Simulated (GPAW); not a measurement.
The system is NiO2.

```
CELL_PARAMETERS angstrom
2.79878 0.00000 0.00000
-1.39939 2.42382 0.00000
0.00000 0.00000 4.61827
ATOMIC_POSITIONS crystal
Ni 0.00000 0.00000 0.50000
O 0.33333 0.66667 0.29396
O 0.66667 0.33333 0.70604
```

The cell comes from a database or a generator and needn't be the stable form of this composition.

Base run:

```yaml
Program: GPAW 26.7.0
Functional: PBE
Potentials_or_basis: GPAW PAW data sets (gpaw-data 1.2.1)
Cutoff: 800 eV
Basis: pw
k_mesh: 8 × 8 × 5
Occupations: fermi-dirac, width 0.05 eV
Spin: collinear spin, ferromagnetic start
Starting_moments: "[1.0, 0.0, 0.0] μB"
```

Its results: band gap on the k mesh 1.05 eV, indirect (least direct gap 1.28 eV); pressure 6.9 GPa; net moment 0.00 μB per cell; largest force 0.261 eV/Å.

Task: The run is repeated on the same cell with these changes: functional from PBE to PBEsol; potentials or basis from GPAW PAW data sets (gpaw-data 1.2.1) to PAW data sets generated in the run's folder for this functional. What comes out?

Result: Band gap on the k mesh 0.98 eV, indirect (least direct gap 1.21 eV); pressure -0.9 GPa; net moment 0.00 μB per cell; largest force 0.197 eV/Å.

Caveats: the stock nickel data set gives pressures a few GPa off other programs; the run has no moments, though such compounds are often magnetic; a magnetic state may lie lower.

A k mesh can miss the band edges.

Wall times with 3 atoms in the input: PBEsol band structure, 3 min; PBE band structure, 3 min. They ran on one thread of Arm Neoverse N1. The times give a sense of scale, and aren't a controlled comparison. The hosts were shared with other jobs, which can slow a run.
